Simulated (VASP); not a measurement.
**MgSe: single point with PBE**

MgSe:

```
CELL_PARAMETERS angstrom
4.22147 0.00000 0.00000
-2.11073 3.65590 0.00000
0.00000 0.00000 6.81672
ATOMIC_POSITIONS crystal
Se 0.33985 0.66349 0.37945
Se 0.64686 0.33288 0.86607
Mg 0.30434 0.65736 0.00934
Mg 0.67739 0.34259 0.49128
```

The cell comes from a database or a generator and needn't be the stable form of this composition.

The cell isn't the ideal one: grid = ENCUT=900 k=8x8x4 ISMEAR=0 SIGMA=0.02 PREC=Accurate EDIFF=1e-08 LREAL=False ADDGRID=False LASPH=True; atoms moved at random, drawn with an rms of 0.1 Å.

| Property | Result |
| --- | --- |
| Program | VASP 6.6.1 |
| Task | single point |
| Functional | PBE |
| Potentials or basis | VASP PAW PBE potentials, release 64 (Se, Mg) |
| Cutoff | 900 eV |
| k mesh | 8 × 8 × 4 |
| Occupations | gaussian, width 0.02 eV |
| Spin | no spin polarisation |

| Quantity | Value |
| --- | --- |
| Pressure | 1.1 GPa |
| Largest force | 0.643 eV/Å |
| Band gap on the k mesh | 2.48 eV, direct |

Forces on the atoms (eV/Å):
```
Se  -0.098  0.231 -0.058
Se  -0.041 -0.116  0.499
Mg   0.099  0.121 -0.624
Mg   0.040 -0.236  0.183
```

Stress tensor (GPa, compression positive):
```
 1.32 -0.15  0.15
-0.15  0.26 -0.09
 0.15 -0.09  1.81
```

Levels at points of the mesh, in eV from the valence-band top:
| k point | band 4 | band 5 | band 6 | band 7 | band 8 | band 9 | band 10 | band 11 | band 12 |
| --- | --- | --- | --- | --- | --- | --- | --- | --- | --- |
| (0.00, 0.00, 0.00) | -0.78 | -0.67 | -0.19 | -0.10 | 0.00 | 2.48 | 3.83 | 6.56 | 6.74 |
| (0.50, 0.00, 0.00) | -2.53 | -2.15 | -1.38 | -1.05 | -0.43 | 4.04 | 4.49 | 4.85 | 6.66 |
| (0.00, 0.50, 0.00) | -2.51 | -2.13 | -1.43 | -1.10 | -0.50 | 3.98 | 4.54 | 4.95 | 6.64 |
| (0.50, 0.50, 0.00) | -2.58 | -2.05 | -1.37 | -1.23 | -0.46 | 4.00 | 4.64 | 5.15 | 6.67 |
| (0.00, 0.00, 0.50) | -2.10 | -0.70 | -0.60 | -0.18 | -0.10 | 3.88 | 4.19 | 6.56 | 6.65 |
| (0.50, 0.00, 0.50) | -3.10 | -1.20 | -1.08 | -0.99 | -0.69 | 3.91 | 3.97 | 5.36 | 5.57 |
| (0.00, 0.50, 0.50) | -3.08 | -1.27 | -1.04 | -0.95 | -0.73 | 3.85 | 3.93 | 5.36 | 5.55 |
| (0.50, 0.50, 0.50) | -3.12 | -1.20 | -1.00 | -0.91 | -0.72 | 3.79 | 3.84 | 5.41 | 5.55 |

It took 7.3 min on 1 thread of Intel(R) Xeon(R) Platinum 8259CL CPU @ 2.50GHz (Skylake/Cascade Lake), with other jobs on the host, peak memory 0.64 GiB.
